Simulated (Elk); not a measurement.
## Run on GdSi₂ (P6/mmm) — spin–orbit coupling with moments along z; Kerr spectrum broadened by 0.4 eV

All numbers below come from Elk 11.2.3 with local patches, DFT, PBE, all-electron APW+lo, Dirac cores, scalar-relativistic bands with second-variational spin-orbit coupling.

Command: `OMP_NUM_THREADS=2 elk`

```
tasks
  0
  15

xctype
  20

rgkmax
  7.5

gmaxvr
  14.0

lmaxapw
  9

lmaxo
  7

lmaxi
  2

nrmtscf
  1.5

nempty
  14

epspot
  1e-06

epsengy
  1e-05

maxscl
  160

lradstp
  4

swidth
  0.0018375

reducebf
  0.5

spinpol
  .true.

cmagz
  .true.

spinorb
  .true.

sppath
  './'

avec
  7.67097616049 0.00000000000 0.00000000000
  -3.83548808023 6.64326022680 0.00000000000
  0.00000000000 0.00000000000 7.69401282994

atoms
  2
  'Gd.in'
  1
  0.000000000000 0.000000000000 0.000000000000   0.00000 0.00000 -0.50000
  'Si.in'
  2
  0.666666666667 0.333333333333 0.500000000000   0.00000 0.00000 0.00000
  0.333333333333 0.666666666667 0.500000000000   0.00000 0.00000 0.00000

ngridk
  7 7 6

wplot
  90 100 1
  0 0.33
```

Muffin-tin radii in the species files: Gd 2.59, Si 2.03 bohr, with local orbitals added for Si d. Elk works in atomic units; in this build a moment starts against its seed field.

Run 2 in the same folder changes elk.in so:

```diff
 tasks
-  0
+  1
   15
+  120
 
 epspot
-  1e-06
+  0.0001
 
 epsengy
-  1e-05
+  0.001
 
 maxscl
-  160
+  25
 
 ngridk
-  7 7 6
+  11 11 9
```

Run 3 in the same folder changes elk.in so:

```diff
 tasks
-  1
-  15
-  120
+  122
 
 swidth
-  0.0018375
+  0.0147
 
 spinorb
+  .true.
+
+intraband
   .true.
```

LSJ.OUT:

```
Expectation values are computed only over the muffin-tin

Species : 1 (Gd)
 atom : 1
  L :  -0.1132266257E-17  0.1190629436E-17  0.1406402359    
  S :   0.1560783133E-19 -0.2931758662E-19   3.385114079    
  J :  -0.1116658426E-17  0.1161311850E-17   3.525754314    

Species : 2 (Si)
 atom : 1
  L :  -0.7954232458E-19 -0.3944485248E-18  0.9772524323E-04
  S :   0.3945999210E-20 -0.6707757837E-20 -0.2262304085E-01
  J :  -0.7559632537E-19 -0.4011562827E-18 -0.2252531560E-01
 atom : 2
  L :  -0.7954232458E-19 -0.3944485248E-18  0.9772524323E-04
  S :   0.3945999210E-20 -0.6707757837E-20 -0.2262304085E-01
  J :  -0.7559632537E-19 -0.4011562827E-18 -0.2252531560E-01
```

PLASMA_11.OUT:

```
  0.1888609274     : plasma frequency
```

INFO.OUT of the last self-consistent run, last loops:

```


┌─────────────────┐
│ Loop number : 7 │
└─────────────────┘

Energies :
 Fermi                       :     0.34218712959627
 sum of occupied eigenvalues :     -7253.9535082440
 electron kinetic            :      12882.946734066
 core electron kinetic       :      12659.950113679
 Coulomb                     :     -24451.404130254
 Coulomb potential           :     -19755.544539680
 nuclear-nuclear             :     -1059.9638156513
 electron-nuclear            :     -27044.070932567
 Hartree                     :      3652.6306179639
 Madelung                    :     -14573.631860414
 xc potential                :     -380.72354774594
 xc effective B-field        :    -0.63217530608973
 external B-field            :      0.0000000000000
 exchange                    :     -287.46549855853
 correlation                 :     -4.7813995244192
 electron entropic           :    -0.62206624130862E-03
 total energy                :     -11860.704916338
 (external B-field energy excluded from total)

Density of states at Fermi energy :    56.47969035
 (states/Hartree/unit cell)

Estimated indirect band gap :   0.7156773841E-03
 from k-point 14 to k-point 6
Estimated direct band gap   :   0.1040493477E-02
 at k-point 57

Charges :
 core                        :    66.00000000
 valence                     :    26.00000000
 interstitial                :    6.603153289
 muffin-tins (core leakage)
  species : 1 (Gd)
   atom 1                    :    61.68843077     (  0.3931497430E-04)
  species : 2 (Si)
   atom 1                    :    11.85420797     (  0.3200188797E-02)
   atom 2                    :    11.85420797     (  0.3200188797E-02)
 total in muffin-tins        :    85.39684671
 total calculated charge     :    91.99382423
 total charge                :    92.00000000
 error                       :   0.6175774188E-02

Moments :
 interstitial                :  -0.4920159394E-01
 muffin-tins
  species : 1 (Gd)
   atom 1                    :    6.770127142
  species : 2 (Si)
   atom 1                    :  -0.4526816145E-01
   atom 2                    :  -0.4526816145E-01
 total in muffin-tins        :    6.679590819
 total moment                :    6.630389225

RMS change in Kohn-Sham potential (target) :   0.1936982981E-04 (  0.1000000000E-03)
Absolute change in total energy (target)   :   0.9990949620E-03 (  0.1000000000E-02)

Convergence targets achieved

┌─────────────────┐
│ Loop number : 8 │
└─────────────────┘

Energies :
 Fermi                       :     0.34218637782352
 sum of occupied eigenvalues :     -7253.9537061926
 electron kinetic            :      12882.947012699
 core electron kinetic       :      12659.950140976
 Coulomb                     :     -24451.404292493
 Coulomb potential           :     -19755.544206495
 nuclear-nuclear             :     -1059.9638156513
 electron-nuclear            :     -27044.071597196
 Hartree                     :      3652.6311203542
 Madelung                    :     -14573.632189245
 xc potential                :     -380.72432641566
 xc effective B-field        :    -0.63217878717629
 external B-field            :      0.0000000000000
 exchange                    :     -287.46551185616
 correlation                 :     -4.7813996636343
 electron entropic           :    -0.62213155061491E-03
 total energy                :     -11860.704813445
 (external B-field energy excluded from total)

Density of states at Fermi energy :    56.48719282
 (states/Hartree/unit cell)

Estimated indirect band gap :   0.7186050033E-03
 from k-point 14 to k-point 6
Estimated direct band gap   :   0.1034212872E-02
 at k-point 57

Charges :
 core                        :    66.00000000
 valence                     :    26.00000000
 interstitial                :    6.603148812
 muffin-tins (core leakage)
  species : 1 (Gd)
   atom 1                    :    61.68843864     (  0.3931484890E-04)
  species : 2 (Si)
   atom 1                    :    11.85420628     (  0.3200191773E-02)
   atom 2                    :    11.85420628     (  0.3200191773E-02)
 total in muffin-tins        :    85.39685119
 total calculated charge     :    91.99382422
 total charge                :    92.00000000
 error                       :   0.6175781574E-02

Moments :
 interstitial                :  -0.4918684280E-01
 muffin-tins
  species : 1 (Gd)
   atom 1                    :    6.770150922
  species : 2 (Si)
   atom 1                    :  -0.4524815146E-01
   atom 2                    :  -0.4524815146E-01
 total in muffin-tins        :    6.679654619
 total moment                :    6.630467776

┌──────────────────────────────┐
│ Self-consistent loop stopped │
└──────────────────────────────┘

Warning : core states of species 2 leak from the muffin-tin :   0.3200191773E-02

Wrote STATE.OUT
```

Site moments (μB): Gd1 6.77, Si2 -0.05, Si3 -0.05. Cell moment 6.63 μB.

Elk makes no search for lower states. An unnamed-code run of the same cell ends with similar spin moments, but no second code checked the orbital moments or the optical spectrum, which moves with the basis, the empty states and the mesh. Without U a semilocal functional puts the f levels too near the Fermi level, which can change moments and the order of magnetic states; site and cell moments are spin moments. With open f shells a run can end in a state that isn't the lowest. Elk adds the coupling by second variation, which makes splittings of heavy p states low. These are results for the start and cell typed. The real compound can order otherwise, in a larger cell, or not at all, since semilocal functionals at zero temperature often overstate magnetism.

It took 3.7 min on 2 threads of Arm Neoverse V2, on a shared host, peak memory 0.27 GiB.
